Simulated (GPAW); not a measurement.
# CrN (F-43m) in GPAW: settings compared

One crystal, CrN, is run at these levels: PBEsol+D3(BJ), PBEsol+D3(BJ)+ATM, PBEsol+D4, PBE; tasks: relaxation of cell and atoms, single point.

Everything below comes from runs of GPAW 26.7.0. Logs are shortened: lines on timing, memory, paths and dates and some standing lists are left out, and cuts for length are marked. The log counts tension as positive stress, the text compression.

## (1) The structure

The structure is cubic, space group F-43m (No. 216). The conventional cell has a = 4.400 Å, b = 4.400 Å, c = 4.400 Å, α = 90.00°, β = 90.00°, γ = 90.00°. Cr (site symmetry -43m) has 4 N at 1.91 Å as nearest neighbours. Around N (site symmetry -43m) lie 4 Cr at 1.91 Å.

The cell comes from a database or a generator and needn't be the stable form of this composition.

## (2) Relaxation of cell and atoms, PBEsol+D3(BJ), collinear spin, ferromagnetic start

Contents of run.py:

```python
from ase import Atoms
from ase.calculators.mixing import SumCalculator
from ase.filters import FrechetCellFilter
from ase.io import write
from ase.optimize import BFGS
from dftd3.ase import DFTD3
from gpaw import GPAW, PW, setup_paths

setup_paths.insert(0, '.')

atoms = Atoms(['Cr', 'N'],
              cell=[[0.0, 2.19985822, 2.19985822],
                    [2.19985822, 0.0, 2.19985822],
                    [2.19985822, 2.19985822, 0.0]],
              scaled_positions=[[0.75, 0.75, 0.75],
                                [0.0, 0.0, 0.0]],
              pbc=True)
atoms.set_initial_magnetic_moments([3.0, 0.0])

calc = GPAW(mode=PW(800),
            xc='PBEsol',
            kpts={'size': (10, 10, 10), 'gamma': True},
            occupations={'name': 'fermi-dirac', 'width': 0.05},
            nbands=15,
            convergence={'density': 1e-05, 'forces': 0.0001},
            maxiter=150,
            txt='gpaw.txt')
atoms.calc = SumCalculator([calc, DFTD3(method='pbesol', damping='d3bj')])
opt = BFGS(FrechetCellFilter(atoms), trajectory='relax.traj', logfile='-')
done = opt.run(fmax=0.02, steps=60)
calc.write('gs.gpw')
write('result.traj', atoms)
print('Converged:', done)
print('Cell:', atoms.cell.cellpar().round(4))
print('Volume:', round(atoms.get_volume(), 4))
print(atoms.get_scaled_positions().round(5))
```

Potentials or basis: PAW data sets generated in the run's folder for this functional, pw.

Run with:

```
$ gpaw-setup -f PBEsol Cr N
$ OMP_NUM_THREADS=1 python run.py
```

gpaw.txt:

```text
__  _  _
 | _ |_)|_||  |
 |__||  | ||/\| - 26.7.0

Input parameters:
  mode=PW(ecut=800.0),
  convergence={'density': 1e-05, 'forces': 0.0001},
  kpts=MonkhorstPack(size=(10, 10, 10), gamma=True),
  maxiter=150,
  nbands=15,
  occupations=Occupations(name='fermi-dirac', width=0.05),
  xc=XC(name='PBEsol')

Diagonalizing LCAO Hamiltonian
Converting LCAO to pw mode

                 Cr

       N

Atoms  # Å, Bohr magnetons
|   | symbol |        x |        y |        z |    initial magnetic moments |
|---|--------|----------|----------|----------|-----------------------------|
| 0 |     Cr | 3.299787 | 3.299787 | 3.299787 | ( 0.0000,  0.0000,  3.0000) |
| 1 |      N | 0.000000 | 0.000000 | 0.000000 | ( 0.0000,  0.0000,  0.0000) |

Unit cell  # Å
| periodic |        x |        y |        z |  lengths |    angles |
|----------|----------|----------|----------|----------|-----------|
|      yes | 0.000000 | 2.199858 | 2.199858 | 3.111069 | 60.000000 |
|      yes | 2.199858 | 0.000000 | 2.199858 | 3.111069 | 60.000000 |
|      yes | 2.199858 | 2.199858 | 0.000000 | 3.111069 | 60.000000 |

Number of symmetries: 24
Symmetry operations  # r_c * U_cc + t_c -> r_c
|    | kind |            matrix            |
|----|------|------------------------------|
|  0 |  E   |  1, 0, 0,  0, 1, 0,  0, 0, 1 |
|  1 |  σ   |  1, 0, 0,  0, 0, 1,  0, 1, 0 |
|  2 |  σ   |  1, 0,-1,  0, 1,-1,  0, 0,-1 |
|  3 |  C3  |  1, 0,-1,  0, 0,-1,  0, 1,-1 |
|  4 |  C3  |  1,-1, 0,  0,-1, 1,  0,-1, 0 |
|  5 |  σ   |  1,-1, 0,  0,-1, 0,  0,-1, 1 |
|  6 |  σ   |  0, 1, 0,  1, 0, 0,  0, 0, 1 |
|  7 |  C3  |  0, 1, 0,  0, 0, 1,  1, 0, 0 |
|  8 |  C2  |  0, 1,-1,  1, 0,-1,  0, 0,-1 |
|  9 |  S4  |  0, 1,-1,  0, 0,-1,  1, 0,-1 |
| 10 |  C3  |  0, 0, 1,  1, 0, 0,  0, 1, 0 |
| 11 |  σ   |  0, 0, 1,  0, 1, 0,  1, 0, 0 |
| 12 |  S4  |  0, 0,-1,  1, 0,-1,  0, 1,-1 |
| 13 |  C3  |  0, 0,-1,  0, 1,-1,  1, 0,-1 |
[... 144 lines left out ...]
SCF iterations
|iter     | |      energy | eigst |  dens |force |  magmom |
|---------|-|-------------|-------|-------|------|---------|
|iter:   1| |  -20.603477 | +0.19 |       |      |  +2.9885|
|iter:   2| |  -20.225993 | -1.63 | -0.60 |      |  +2.9518|
|iter:   3| |  -19.619259 | -0.98 | -0.66 |      |  +2.6658|
|iter:   4| |  -19.652841 | -2.39 | -0.99 |      |  +2.4445|
|iter:   5| |  -19.685547 | -2.59 | -1.18 |      |  +2.2165|
|iter:   6| |  -19.703666 | -3.16 | -1.49 |      |  +1.9883|
|iter:   7| |  -19.704851 | -4.39 | -2.16 |      |  +1.9375|
|iter:   8| |  -19.705110c| -4.61 | -2.46 |      |  +1.8850|
|iter:   9| |  -19.705128c| -5.97 | -2.86 |      |  +1.8890|
|iter:  10| |  -19.705127c| -6.76 | -3.39 |      |  +1.8906|
|iter:  11| |  -19.705127c| -7.74c| -4.25 |      |  +1.8908|
|iter:  12| |  -19.705127c| -7.78c| -4.65 |      |  +1.8909|
|iter:  13| |  -19.705127c| -8.60c| -5.62c|      |  +1.8909|
|iter:  14| |  -19.705127c| -9.16c| -6.06c|-15.59c|  +1.8909|

Converged in 14 steps
Energy contributions relative to reference atoms: (reference = -30029.094201)

Energy contributions:
  Kinetic:          -6.423688
  Coulomb:          -0.710828
  Zero:              0.351091
  External:          0.000000
  Xc:              -12.916563
  Entropy:          -0.010277
  Spinorbit:         0.000000
  ----------------------------
  Free energy:     -19.710265
  Extrapolated:    -19.705127
[... 34 lines left out ...]
Stress tensor  # eV/Ang^3
|         x |         y |         z |
|-----------|-----------|-----------|
|  0.034370 | -0.000000 | -0.000000 |
| -0.000000 |  0.034370 |  0.000000 |
| -0.000000 |  0.000000 |  0.034370 |

Forces  # eV/Ang
|       x |        y |        z |
|---------|----------|----------|
| 0.00000 | -0.00000 | -0.00000 |  # Cr   0
| 0.00000 |  0.00000 | -0.00000 |  # N    1

Interpolating wave functions to new cell

                 Cr

       N

Atoms  # Å, Bohr magnetons
|   | symbol |         x |        y |         z |    initial magnetic moments |
|---|--------|-----------|----------|-----------|-----------------------------|
| 0 |     Cr |  3.285804 | 3.285804 |  3.285804 | ( 0.0000,  0.0000,  1.8604) |
| 1 |      N | -0.000000 | 0.000000 | -0.000000 | ( 0.0000,  0.0000, -0.0595) |

Unit cell  # Å
| periodic |         x |         y |         z |  lengths |    angles |
|----------|-----------|-----------|-----------|----------|-----------|
|      yes | -0.000000 |  2.190536 |  2.190536 | 3.097886 | 60.000000 |
|      yes |  2.190536 | -0.000000 |  2.190536 | 3.097886 | 60.000000 |
|      yes |  2.190536 |  2.190536 | -0.000000 | 3.097886 | 60.000000 |

Number of symmetries: 24
Symmetry operations  # r_c * U_cc + t_c -> r_c
|    | kind |            matrix            |
|----|------|------------------------------|
|  0 |  E   |  1, 0, 0,  0, 1, 0,  0, 0, 1 |
|  1 |  σ   |  1, 0, 0,  0, 0, 1,  0, 1, 0 |
|  2 |  σ   |  1, 0,-1,  0, 1,-1,  0, 0,-1 |
|  3 |  C3  |  1, 0,-1,  0, 0,-1,  0, 1,-1 |
|  4 |  C3  |  1,-1, 0,  0,-1, 1,  0,-1, 0 |
|  5 |  σ   |  1,-1, 0,  0,-1, 0,  0,-1, 1 |
|  6 |  σ   |  0, 1, 0,  1, 0, 0,  0, 0, 1 |
|  7 |  C3  |  0, 1, 0,  0, 0, 1,  1, 0, 0 |
|  8 |  C2  |  0, 1,-1,  1, 0,-1,  0, 0,-1 |
|  9 |  S4  |  0, 1,-1,  0, 0,-1,  1, 0,-1 |
| 10 |  C3  |  0, 0, 1,  1, 0, 0,  0, 1, 0 |
| 11 |  σ   |  0, 0, 1,  0, 1, 0,  1, 0, 0 |
| 12 |  S4  |  0, 0,-1,  1, 0,-1,  0, 1,-1 |
| 13 |  C3  |  0, 0,-1,  0, 1,-1,  1, 0,-1 |
[... 144 lines left out ...]
SCF iterations
|iter     | |      energy | eigst |  dens |force |  magmom |
|---------|-|-------------|-------|-------|------|---------|
|iter:   1| |  -19.714929 | -1.83 |       |      |  +1.8909|
|iter:   2| |  -19.714003 | -4.26 | -1.89 |      |  +1.8896|
|iter:   3| |  -19.710318c| -3.28 | -1.93 |      |  +1.8756|
|iter:   4| |  -19.710401c| -4.85 | -2.73 |      |  +1.8719|
|iter:   5| |  -19.710383c| -5.30 | -2.77 |      |  +1.8706|
|iter:   6| |  -19.710382c| -5.42 | -2.98 |      |  +1.8648|
|iter:   7| |  -19.710373c| -6.99 | -3.49 |      |  +1.8630|
|iter:   8| |  -19.710365c| -7.42c| -3.72 |      |  +1.8612|
|iter:   9| |  -19.710364c| -7.92c| -4.49 |      |  +1.8612|
|iter:  10| |  -19.710364c| -8.53c| -4.96 |      |  +1.8611|
|iter:  11| |  -19.710364c| -9.20c| -5.85c|      |  +1.8611|
|iter:  12| |  -19.710364c|-10.01c| -6.17c|-15.59c|  +1.8611|

Converged in 12 steps
Energy contributions relative to reference atoms: (reference = -30029.094201)

Energy contributions:
  Kinetic:          -5.089923
  Coulomb:          -1.804629
  Zero:              0.356527
  External:          0.000000
  Xc:              -13.166928
  Entropy:          -0.010824
  Spinorbit:         0.000000
  ----------------------------
  Free energy:     -19.715776
  Extrapolated:    -19.710364
[... 34 lines left out ...]
Stress tensor  # eV/Ang^3
|         x |         y |         z |
|-----------|-----------|-----------|
|  0.017348 | -0.000000 | -0.000000 |
| -0.000000 |  0.017348 | -0.000000 |
| -0.000000 | -0.000000 |  0.017348 |

Forces  # eV/Ang
|        x |       y |        z |
|----------|---------|----------|
| -0.00000 | 0.00000 |  0.00000 |  # Cr   0
|  0.00000 | 0.00000 | -0.00000 |  # N    1

Interpolating wave functions to new cell

                 Cr

       N

Atoms  # Å, Bohr magnetons
|   | symbol |        x |         y |         z |    initial magnetic moments |
|---|--------|----------|-----------|-----------|-----------------------------|
| 0 |     Cr | 3.253988 |  3.253988 |  3.253988 | ( 0.0000,  0.0000,  1.8317) |
| 1 |      N | 0.000000 | -0.000000 | -0.000000 | ( 0.0000,  0.0000, -0.0579) |

Unit cell  # Å
| periodic |         x |        y |        z |  lengths |    angles |
|----------|-----------|----------|----------|----------|-----------|
|      yes | -0.000000 | 2.169325 | 2.169325 | 3.067889 | 60.000000 |
|      yes |  2.169325 | 0.000000 | 2.169325 | 3.067889 | 60.000000 |
|      yes |  2.169325 | 2.169325 | 0.000000 | 3.067889 | 60.000000 |

Number of symmetries: 24
Symmetry operations  # r_c * U_cc + t_c -> r_c
|    | kind |            matrix            |
|----|------|------------------------------|
|  0 |  E   |  1, 0, 0,  0, 1, 0,  0, 0, 1 |
|  1 |  σ   |  1, 0, 0,  0, 0, 1,  0, 1, 0 |
|  2 |  σ   |  1, 0,-1,  0, 1,-1,  0, 0,-1 |
|  3 |  C3  |  1, 0,-1,  0, 0,-1,  0, 1,-1 |
|  4 |  C3  |  1,-1, 0,  0,-1, 1,  0,-1, 0 |
|  5 |  σ   |  1,-1, 0,  0,-1, 0,  0,-1, 1 |
|  6 |  σ   |  0, 1, 0,  1, 0, 0,  0, 0, 1 |
|  7 |  C3  |  0, 1, 0,  0, 0, 1,  1, 0, 0 |
|  8 |  C2  |  0, 1,-1,  1, 0,-1,  0, 0,-1 |
|  9 |  S4  |  0, 1,-1,  0, 0,-1,  1, 0,-1 |
| 10 |  C3  |  0, 0, 1,  1, 0, 0,  0, 1, 0 |
| 11 |  σ   |  0, 0, 1,  0, 1, 0,  1, 0, 0 |
| 12 |  S4  |  0, 0,-1,  1, 0,-1,  0, 1,-1 |
| 13 |  C3  |  0, 0,-1,  0, 1,-1,  1, 0,-1 |
[... 144 lines left out ...]
SCF iterations
|iter     | |      energy | eigst |  dens |force |  magmom |
|---------|-|-------------|-------|-------|------|---------|
|iter:   1| |  -19.727965 | -1.11 |       |      |  +1.8612|
|iter:   2| |  -19.723183 | -3.55 | -1.53 |      |  +1.8576|
|iter:   3| |  -19.704049 | -2.56 | -1.57 |      |  +1.8172|
|iter:   4| |  -19.704627 | -4.03 | -2.31 |      |  +1.8048|
|iter:   5| |  -19.704489c| -4.45 | -2.33 |      |  +1.8001|
|iter:   6| |  -19.704611c| -4.65 | -2.53 |      |  +1.7804|
|iter:   7| |  -19.704599c| -5.73 | -2.88 |      |  +1.7661|
|iter:   8| |  -19.704571c| -5.98 | -3.08 |      |  +1.7542|
|iter:   9| |  -19.704569c| -7.61c| -3.90 |      |  +1.7536|
|iter:  10| |  -19.704568c| -7.81c| -4.43 |      |  +1.7534|
|iter:  11| |  -19.704568c| -8.77c| -5.39c|      |  +1.7534|
|iter:  12| |  -19.704568c| -9.41c| -5.86c|-15.92c|  +1.7534|

Converged in 12 steps
Energy contributions relative to reference atoms: (reference = -30029.094201)

Energy contributions:
  Kinetic:          -2.135148
  Coulomb:          -4.225398
  Zero:              0.370195
  External:          0.000000
  Xc:              -13.707740
  Entropy:          -0.012953
  Spinorbit:         0.000000
  ----------------------------
  Free energy:     -19.711044
  Extrapolated:    -19.704568
[... 34 lines left out ...]
Stress tensor  # eV/Ang^3
|         x |         y |         z |
|-----------|-----------|-----------|
| -0.022496 | -0.000000 |  0.000000 |
| -0.000000 | -0.022496 | -0.000000 |
|  0.000000 | -0.000000 | -0.022496 |

Forces  # eV/Ang
|        x |        y |        z |
|----------|----------|----------|
| -0.00000 | -0.00000 | -0.00000 |  # Cr   0
|  0.00000 | -0.00000 | -0.00000 |  # N    1

# Writing to gs.gpw (mode='')
```

Run time: 1.8 min. Hardware: 1 thread of Arm Neoverse V2, shared host; peak memory 0.25 GiB.

Results:

```
Free energy                            : -20.1801 eV
Relaxed volume                         : 10.21 Å³/atom
Relaxed cell                           : a = 3.068 Å, b = 3.068 Å, c = 3.068 Å, α = 60.00°, β = 60.00°, γ = 60.00°
Space group after relaxing (to 0.05 Å) : F-43m (No. 216)
Energy gained by relaxing              : 9.5 meV/atom
Ionic steps                            : 3
Pressure after relaxing                : -0.1 GPa
Band gap on the k mesh                 : none (metal or under the smearing width)
Net moment                             : 1.75 μB per cell
Site moments                           : Cr +1.73; N -0.05 μB
Dispersion energy per atom             : -0.235 eV
```

The path:
| step | energy change (eV) | largest force (eV/Å) | pressure (GPa) | volume (Å³) |
| --- | --- | --- | --- | --- |
| 1 | 0.0000 | 0.0000 | -8.95 | 21.29 |
| 2 | -0.0111 | 0.0000 | -6.31 | 21.02 |
| 3 | -0.0190 | 0.0000 | -0.14 | 20.42 |

Final structure:
```
CELL_PARAMETERS angstrom
0.00000 2.16933 2.16933
2.16933 0.00000 2.16933
2.16933 2.16933 0.00000
ATOMIC_POSITIONS crystal
Cr 0.75000 0.75000 0.75000
N 0.00000 0.00000 0.00000
```

Caveat: each step starts from the last one's moments, so a moment once lost doesn't come back; the real-space grid changes only in steps as the cell moves; a cell with one magnetic atom can't hold antiferromagnetic order, which such compounds often take; pairwise dispersion overbinds metals, which lowers pressure and volume. With open d or f shells a metallic result of PBEsol can be an artefact of self-interaction; +U or a hybrid may open a gap.

(Part 1 of 2 ends here.)
